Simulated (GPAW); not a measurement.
# WC (Fm-3m) in GPAW: further runs

One crystal, WC, is run at these levels: PBE; tasks: relaxation of the atoms, single point.

Program: GPAW 26.7.0. These are calculated values, not measurements. Logs are shortened: lines on timing, memory, paths and dates and some standing lists are left out, and cuts for length are marked. The log counts tension as positive stress, the text compression.

## 1. The structure

The structure is cubic, space group Fm-3m (No. 225). The conventional cell has a = 4.385 Å, b = 4.385 Å, c = 4.385 Å, α = 90.00°, β = 90.00°, γ = 90.00°. W (site symmetry m-3m) is surrounded by 6 C at 2.19 Å. Around C (site symmetry m-3m) lie 6 W at 2.19 Å.

Measurements of this composition are mostly on another form, of space group No. 187.

## 2. Relaxation of the atoms, PBE

Contents of run.py:

```python
from ase.io import read, write
from ase.optimize import BFGS
from gpaw import GPAW, PW

atoms = read('WC.xyz')

calc = GPAW(mode=PW(800),
            xc='PBE',
            kpts={'size': (10, 10, 10), 'gamma': True},
            occupations={'name': 'fermi-dirac', 'width': 0.05},
            nbands=19,
            convergence={'density': 1e-05, 'forces': 0.0001},
            maxiter=150,
            txt='gpaw.txt')
atoms.calc = calc
opt = BFGS(atoms, trajectory='relax.traj', logfile='-')
done = opt.run(fmax=0.02, steps=60)
calc.write('gs.gpw')
write('result.traj', atoms)
print('Converged:', done)
print('Cell:', atoms.cell.cellpar().round(4))
print('Volume:', round(atoms.get_volume(), 4))
print(atoms.get_scaled_positions().round(5))
```

Contents of WC.xyz:

```xyz
2
Lattice="0.0000000000 2.1926840000 2.1926840000 2.1926840000 0.0000000000 2.1926840000 2.1926840000 2.1926840000 0.0000000000" Properties=species:S:1:pos:R:3 pbc="T T T"
W      0.0000000000      0.0000000000      0.0000000000
C      2.1926840000      2.1926840000      2.1926840000
```

Potentials or basis: GPAW PAW data sets (gpaw-data 1.2.1), pw.

On the command line:

```
$ OMP_NUM_THREADS=1 python run.py
```

gpaw.txt:

```text
__  _  _
 | _ |_)|_||  |
 |__||  | ||/\| - 26.7.0

Input parameters:
  mode=PW(ecut=800.0),
  convergence={'density': 1e-05, 'forces': 0.0001},
  kpts=MonkhorstPack(size=(10, 10, 10), gamma=True),
  maxiter=150,
  nbands=19,
  occupations=Occupations(name='fermi-dirac', width=0.05),
  xc=XC(name='PBE')

Diagonalizing LCAO Hamiltonian
Converting LCAO to pw mode

              C

       W

Atoms  # Å, Bohr magnetons
|   | symbol |        x |        y |        z |    initial magnetic moments |
|---|--------|----------|----------|----------|-----------------------------|
| 0 |      W | 0.000000 | 0.000000 | 0.000000 | ( 0.0000,  0.0000,  0.0000) |
| 1 |      C | 2.192684 | 2.192684 | 2.192684 | ( 0.0000,  0.0000,  0.0000) |

Unit cell  # Å
| periodic |        x |        y |        z |  lengths |    angles |
|----------|----------|----------|----------|----------|-----------|
|      yes | 0.000000 | 2.192684 | 2.192684 | 3.100923 | 60.000000 |
|      yes | 2.192684 | 0.000000 | 2.192684 | 3.100923 | 60.000000 |
|      yes | 2.192684 | 2.192684 | 0.000000 | 3.100923 | 60.000000 |

Number of symmetries: 48
Symmetry operations  # r_c * U_cc + t_c -> r_c
|    | kind |            matrix            |
|----|------|------------------------------|
|  0 |  σ   |  1, 0, 0,  1, 0,-1,  1,-1, 0 |
|  1 |  C2  |  1, 0, 0,  1,-1, 0,  1, 0,-1 |
|  2 |  E   |  1, 0, 0,  0, 1, 0,  0, 0, 1 |
|  3 |  σ   |  1, 0, 0,  0, 0, 1,  0, 1, 0 |
|  4 |  C4  |  1, 0,-1,  1, 0, 0,  1,-1, 0 |
|  5 |  S6  |  1, 0,-1,  1,-1, 0,  1, 0, 0 |
|  6 |  σ   |  1, 0,-1,  0, 1,-1,  0, 0,-1 |
|  7 |  C3  |  1, 0,-1,  0, 0,-1,  0, 1,-1 |
|  8 |  S6  |  1,-1, 0,  1, 0, 0,  1, 0,-1 |
|  9 |  C4  |  1,-1, 0,  1, 0,-1,  1, 0, 0 |
| 10 |  C3  |  1,-1, 0,  0,-1, 1,  0,-1, 0 |
| 11 |  σ   |  1,-1, 0,  0,-1, 0,  0,-1, 1 |
| 12 |  σ   |  0, 1, 0,  1, 0, 0,  0, 0, 1 |
| 13 |  C4  |  0, 1, 0,  0, 1,-1, -1, 1, 0 |
| 14 |  C3  |  0, 1, 0,  0, 0, 1,  1, 0, 0 |
| 15 |  S6  |  0, 1, 0, -1, 1, 0,  0, 1,-1 |
| 16 |  C2  |  0, 1,-1,  1, 0,-1,  0, 0,-1 |
| 17 |  σ   |  0, 1,-1,  0, 1, 0, -1, 1, 0 |
| 18 |  S4  |  0, 1,-1,  0, 0,-1,  1, 0,-1 |
| 19 |  C4  |  0, 1,-1, -1, 1, 0,  0, 1, 0 |
| 20 |  C3  |  0, 0, 1,  1, 0, 0,  0, 1, 0 |
| 21 |  σ   |  0, 0, 1,  0, 1, 0,  1, 0, 0 |
| 22 |  S6  |  0, 0, 1,  0,-1, 1, -1, 0, 1 |
| 23 |  C4  |  0, 0, 1, -1, 0, 1,  0,-1, 1 |
| 24 |  S4  |  0, 0,-1,  1, 0,-1,  0, 1,-1 |
| 25 |  C3  |  0, 0,-1,  0, 1,-1,  1, 0,-1 |
| 26 |  C2  |  0, 0,-1,  0,-1, 0, -1, 0, 0 |
| 27 |  S6  |  0, 0,-1, -1, 0, 0,  0,-1, 0 |
| 28 |  S4  |  0,-1, 1,  1,-1, 0,  0,-1, 0 |
| 29 |  C4  |  0,-1, 1,  0, 0, 1, -1, 0, 1 |
| 30 |  C2  |  0,-1, 1,  0,-1, 0,  1,-1, 0 |
| 31 |  σ   |  0,-1, 1, -1, 0, 1,  0, 0, 1 |
| 32 |  C3  |  0,-1, 0,  1,-1, 0,  0,-1, 1 |
| 33 |  S6  |  0,-1, 0,  0, 0,-1, -1, 0, 0 |
| 34 |  S4  |  0,-1, 0,  0,-1, 1,  1,-1, 0 |
| 35 |  C2  |  0,-1, 0, -1, 0, 0,  0, 0,-1 |
| 36 |  C2  | -1, 1, 0,  0, 1, 0,  0, 1,-1 |
| 37 |  S6  | -1, 1, 0,  0, 1,-1,  0, 1, 0 |
| 38 |  S4  | -1, 1, 0, -1, 0, 1, -1, 0, 0 |
| 39 |  C3  | -1, 1, 0, -1, 0, 0, -1, 0, 1 |
| 40 |  S6  | -1, 0, 1,  0, 0, 1,  0,-1, 1 |
| 41 |  C2  | -1, 0, 1,  0,-1, 1,  0, 0, 1 |
| 42 |  C3  | -1, 0, 1, -1, 1, 0, -1, 0, 0 |
| 43 |  S4  | -1, 0, 1, -1, 0, 0, -1, 1, 0 |
| 44 |  C2  | -1, 0, 0,  0, 0,-1,  0,-1, 0 |
| 45 |  i   | -1, 0, 0,  0,-1, 0,  0, 0,-1 |
| 46 |  σ   | -1, 0, 0, -1, 1, 0, -1, 0, 1 |
| 47 |  C2  | -1, 0, 0, -1, 0, 1, -1, 1, 0 |

BZ-sampling:
  Number of BZ points: 1000
  Number of IBZ points: 47

  Monkhorst-Pack size: [10, 10, 10]
  Monkhorst-Pack shift: [0.05, 0.05, 0.05]

K-points  # in reciprocal-cell coordinates
|     |                                coordinates |     weight |
|-----|--------------------------------------------|------------|
|   0 | (  0.00000000,   0.00000000,   0.00000000) | 0.00100000 |
|   1 | (  0.10000000,   0.10000000,   0.00000000) | 0.00600000 |
|   2 | (  0.10000000,   0.10000000,   0.10000000) | 0.00800000 |
|   3 | (  0.20000000,   0.10000000,   0.10000000) | 0.01200000 |
|   4 | (  0.20000000,   0.20000000,   0.00000000) | 0.00600000 |
|   5 | (  0.20000000,   0.20000000,   0.10000000) | 0.02400000 |
|   6 | (  0.20000000,   0.20000000,   0.20000000) | 0.00800000 |
|   7 | (  0.30000000,   0.20000000,   0.10000000) | 0.02400000 |
|   8 | (  0.30000000,   0.20000000,   0.20000000) | 0.02400000 |
|   9 | (  0.30000000,   0.30000000,   0.00000000) | 0.00600000 |
| ... |                                            |            |
|  46 | (  0.50000000,   0.50000000,   0.50000000) | 0.00400000 |

Plane wave coefficients: 1106
Cutoff: 800.0 eV

Spin-components: 1 (collinear spins)
Bands:           19
Projectors:      11
Spin-degeneracy: 2
Datatype:        complex128

Parallelization:
  kpt:    1
  domain: 1
  band:   1

Density:
  Valence electrons: 18.0
  Components: 1
  Grid points: [21 21 21]
  Charge: 0.0  # |e|

Potential:
  Grid points: [21 21 21]

species:
  W:
    name:    Tungsten
    Z:       74.0
    valence: 14
    core:    60
    charge:  0.0  # [|e|]
    compensation charges:
      type: gauss
      rc: 0.40  # [Å]
      lmax: 2
    cutoffs:
      filter: 2.36  # [Å]
      core: 3.02  # [Å]
    projectors
    | kind |    occ | energy [eV] | rcut [Å] |
    |------|--------|-------------|----------|
    |   5s |  2.000 |     -78.830 |    1.344 |
    |   6s |  2.000 |      -5.697 |    1.344 |
    |   5p |  6.000 |     -43.233 |    1.355 |
    |   6p |  0.000 |      -1.367 |    1.355 |
    |   5d |  4.000 |      -4.494 |    1.228 |
    |    d |        |      22.717 |    1.228 |

    Using partial waves for W as LCAO basis

  C:
    name:    Carbon
    Z:       6.0
    valence: 4
    core:    2
    charge:  0.0  # [|e|]
    compensation charges:
      type: gauss
      rc: 0.20  # [Å]
      lmax: 2
    cutoffs:
      filter: 1.14  # [Å]
      core: 1.14  # [Å]
    projectors
    | kind |    occ | energy [eV] | rcut [Å] |
    |------|--------|-------------|----------|
    |   2s |  2.000 |     -13.751 |    0.635 |
    |   2p |  2.000 |      -5.284 |    0.635 |
    |    s |        |      13.461 |    0.635 |
    |    p |        |      21.927 |    0.635 |
    |    d |        |       0.000 |    0.635 |

    Using partial waves for C as LCAO basis

Reference energy: -439799.299771  # eV

eigensolver:
  PPCG
  Converge bands: occupied
  niter=2

density mixing:
  MSR1-Mixer
  Pratt-step length: 0.05
  Maximum mixing coefficient: 0.75
  Old densities: 10
  SVD Regularization: 0.005
  Good broyden scale: 1.0
  Trust region scale: 1.0
  Backstep threshold: 4.0
  History deletion threshold: 6.0
  Fourier metric: weight=20.0, sigma=0.015

occupation numbers:
  Fermi-Dirac:
    width: 0.0500  # eV

poisson solver:
  ecut: 6400.0  # eV

xc functional:
  name: PBE with 2 nearest neighbor stencil

convergence criteria:
- Maximum integral of absolute [dens]ity change: 1e-05 electrons / valence electron
- Maximum change in the atomic [forces] across last 2 cycles: 0.0001 eV/Ang OR
Maximum error relative to the maximum force is below inf
- Maximum [total energy] change in last 3 cyles: 0.0005 eV / valence electron
- Maximum integral of absolute [eigenst]ate change: 4e-08 eV^2 / valence electron
maximum number of iterations: 150

SCF iterations
|iter     | |      energy | eigst |  dens |force |
|---------|-|-------------|-------|-------|------|
|iter:   1| |  -22.101543 | +0.08 |       |      |
|iter:   2| |  -21.514121 | -2.57 | -0.89 |      |
|iter:   3| |  -20.231474 | -1.53 | -0.95 |      |
|iter:   4| |  -20.235807 | -3.36 | -1.73 |      |
|iter:   5| |  -20.244481 | -3.77 | -1.95 |      |
|iter:   6| |  -20.244404c| -5.87 | -3.08 |      |
|iter:   7| |  -20.244404c| -7.46c| -3.85 |      |
|iter:   8| |  -20.244404c| -7.86c| -4.27 |      |
|iter:   9| |  -20.244404c| -9.17c| -5.38c|      |
|iter:  10| |  -20.244404c|-10.08c| -5.94c|-24.14c|

Converged in 10 steps
Energy contributions relative to reference atoms: (reference = -439799.299771)

Energy contributions:
  Kinetic:          11.420586
  Coulomb:         -12.691355
  Zero:              0.045424
  External:          0.000000
  Xc:              -19.015808
  Entropy:          -0.006501
  Spinorbit:         0.000000
  ----------------------------
  Free energy:     -20.247655
  Extrapolated:    -20.244404

dipole moment: (-16.313610, -16.313610, -16.313610)  # |e|*Ang

Fermi level: 15.463
Eigenvalues  # (at kpt = [0.000, 0.000, 0.000])
| band index |      eig [eV] | occ [0-2] |
|------------|---------------|-----------|
|          0 |       -59.810 |     2.000 |
|        ... |               |           |
|          5 |        12.671 |     2.000 |
|          6 |        12.671 |     2.000 |
|          7 |        12.671 |     2.000 |
|          8 |        14.354 |     2.000 |
|          9 |        14.354 |     2.000 |
|         10 |        14.354 |     2.000 |
|         11 |        14.468 |     2.000 |
|         12 |        14.468 |     2.000 |
|         13 |        21.878 |     0.000 |
|         14 |        25.199 |     0.000 |
|         15 |        38.496 |     0.000 |
|         16 |        38.496 |     0.000 |
|         17 |        38.496 |     0.000 |
|         18 |        41.344 |     0.000 |

No gap
No difference between direct/indirect transitions

Forces  # eV/Ang
|        x |       y |        z |
|----------|---------|----------|
|  0.00000 | 0.00000 | -0.00000 |  # W    0
| -0.00000 | 0.00000 |  0.00000 |  # C    1

# Writing to gs.gpw (mode='')
```

It took 18 s on 1 thread of Intel Xeon Platinum 8488C (Sapphire Rapids), shared host; peak memory 0.17 GiB.

Results:

| Quantity | Value |
| --- | --- |
| Free energy | -20.2477 eV |
| Band gap on the k mesh | none (metal or under the smearing width) |

Final structure:
```
W C
1.0
     0.00000    2.19268    2.19268
     2.19268    0.00000    2.19268
     2.19268    2.19268    0.00000
W C
1 1
Direct
  0.00000 0.00000 0.00000
  0.50000 0.50000 0.50000
```

Levels at points of the mesh, in eV from the Fermi level:
| k point | band 6 | band 7 | band 8 | band 9 | band 10 | band 11 | band 12 | band 13 |
| --- | --- | --- | --- | --- | --- | --- | --- | --- |
| (0.00, 0.00, 0.00) | -2.79 | -2.79 | -2.79 | -1.11 | -1.11 | -1.11 | -1.00 | -1.00 |
| (0.50, 0.50, 0.00) | -5.80 | -5.65 | -2.55 | -2.55 | 0.82 | 2.21 | 2.21 | 5.42 |
| (0.50, 0.50, 0.50) | -9.80 | -6.61 | -6.61 | 0.99 | 0.99 | 2.28 | 4.89 | 8.72 |

Caveat: the density grid can change from cell to cell, which puts small steps into energies and stress; the relaxation stopped at its first step, so nothing moved; the real-space grid changes only in steps as the cell moves.

## 3. Single point, PBE

Contents of run.py:

```python
from ase.dft.bandgap import bandgap
from ase.io import read, write
from ase.units import GPa
from gpaw import GPAW, PW

atoms = read('POSCAR')

calc = GPAW(mode=PW(650),
            xc='PBE',
            kpts={'size': (8, 8, 8), 'gamma': True},
            occupations={'name': 'fermi-dirac', 'width': 0.05},
            nbands=19,
            maxiter=120,
            txt='gpaw.txt')
atoms.calc = calc
energy = atoms.get_potential_energy()
forces = atoms.get_forces()
stress = atoms.get_stress()
calc.write('gs.gpw')
write('result.traj', atoms)
print(f'Energy: {energy:.6f} eV')
print('Forces (eV/A):')
print(forces.round(4))
print('Stress (GPa):', (stress / GPa).round(3))
print('Fermi level:', round(calc.get_fermi_level(), 4), 'eV')
print(f'Gap: {bandgap(calc)[0]:.4f} eV, direct: {bandgap(calc, direct=True)[0]:.4f} eV')
```

Contents of POSCAR:

```
WC
1.0
    0.0000000000      2.1926840000      2.1926840000
    2.1926840000      0.0000000000      2.1926840000
    2.1926840000      2.1926840000      0.0000000000
W C
1 1
Direct
    0.0000000000      0.0000000000      0.0000000000
    0.5000000000      0.5000000000      0.5000000000
```

Potentials or basis: GPAW PAW data sets (gpaw-data 1.2.1), pw.

On the command line:

```
$ OMP_NUM_THREADS=1 python run.py
```

Run time: 5.5 s. Hardware: 1 thread of Intel Xeon 6975P-C (Granite Rapids), shared host; peak memory 0.15 GiB.

The run converged. Its results:

| Quantity | Value |
| --- | --- |
| Free energy | -20.2141 eV |
| Pressure | -1.2 GPa |
| Band gap on the k mesh | none (metal or under the smearing width) |

Levels at points of the mesh, in eV from the Fermi level:
| k point | band 7 | band 8 | band 9 | band 10 | band 11 | band 12 |
| --- | --- | --- | --- | --- | --- | --- |
| (0.00, 0.00, 0.00) | -2.87 | -2.87 | -1.18 | -1.18 | -1.18 | -1.07 |
| (0.50, 0.50, 0.00) | -5.72 | -2.62 | -2.62 | 0.74 | 2.14 | 2.14 |
| (0.50, 0.50, 0.50) | -6.68 | -6.68 | 0.92 | 0.92 | 2.21 | 4.82 |

Caveat: the cutoff is short for stress and forces, so pressures can be off by a GPa or more. Spin-orbit coupling is left out, which matters for the levels of W.
